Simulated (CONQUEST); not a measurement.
# SnS under changes of volume

One of the cells (24.192 Å³/atom); the others are scaled copies at fixed shape and fractional positions:

```
Sn S
1.0
     3.98700    0.00000    0.00000
     0.00000    4.33400    0.00000
     0.00000    0.00000   11.20000
Sn S
4 4
Direct
  0.75000 0.88020 0.88060
  0.25000 0.38020 0.61940
  0.75000 0.61980 0.38060
  0.25000 0.11980 0.11940
  0.75000 0.52070 0.14920
  0.25000 0.02070 0.35080
  0.75000 0.97930 0.64920
  0.25000 0.47930 0.85080
```

* Program: CONQUEST 1.3
* Functional: PBE
* Potentials or basis: PseudoDojo NC PBE, SZ, grid of 40 × 48 × 108 points
* k mesh: 7 × 6 × 3
* Occupations: fermi-dirac, width 0.05 eV
* Spin: no spin polarisation

| volume (Å³/atom) | energy over the lowest point (meV/atom) | pressure (GPa) | gap on the mesh (eV) | largest force (eV/Å) |
| --- | --- | --- | --- | --- |
| 22.740 | 198.04 | 17.2 | 0.94 | 1.990 |
| 23.224 | 149.77 | 14.8 | 1.01 | 1.763 |
| 23.708 | 108.33 | 12.7 | 1.06 | 1.548 |
| 24.192 | 73.10 | 10.7 | 1.10 | 1.343 |
| 24.675 | ? | ? | ? | ? |
| 25.159 | 19.67 | 7.3 | 1.18 | 0.972 |
| 25.643 | 0.00 | 5.7 | 1.22 | 0.808 |

Task: What does the run at 24.675 Å³/atom give?

Result: Energy over the lowest point 43.86 meV/atom; pressure 8.8 GPa; gap on the mesh 1.14 eV; largest force 1.152 eV/Å.

Worked out: A Birch-Murnaghan fit of order 3 (a polynomial in V^(-2/3)) to the other rows has no minimum within the range. It gives 43.83 meV/atom at 24.675 Å³/atom, against the run's 43.86, and -dE/dV = 8.9 GPa, against 8.8. A parabola through the other rows of the gap, of slope 2.03 eV per unit of ln V there, gives 1.15 eV, against the run's 1.14.

Energies are extrapolated to zero smearing.

Caveats: the atomic basis is small; spin-orbit coupling is left out, which moves the levels of the heavy elements; an odd mesh through Γ misses points on the zone boundary, where band edges often lie; the basis of atomic orbitals isn't converged, which shifts pressures, moduli and gaps; forces of over 1 eV/Å show positions far from the minimum, so gaps and moduli don't describe the material at rest (some runs).

Run times: 7 timed runs behind this (PBE equation of state) took 33 to 37 s of wall time each (median 36 s), on one thread of AMD EPYC 7R43 (Zen 3). Launch command: `Conquest`. The hosts were shared with other jobs.
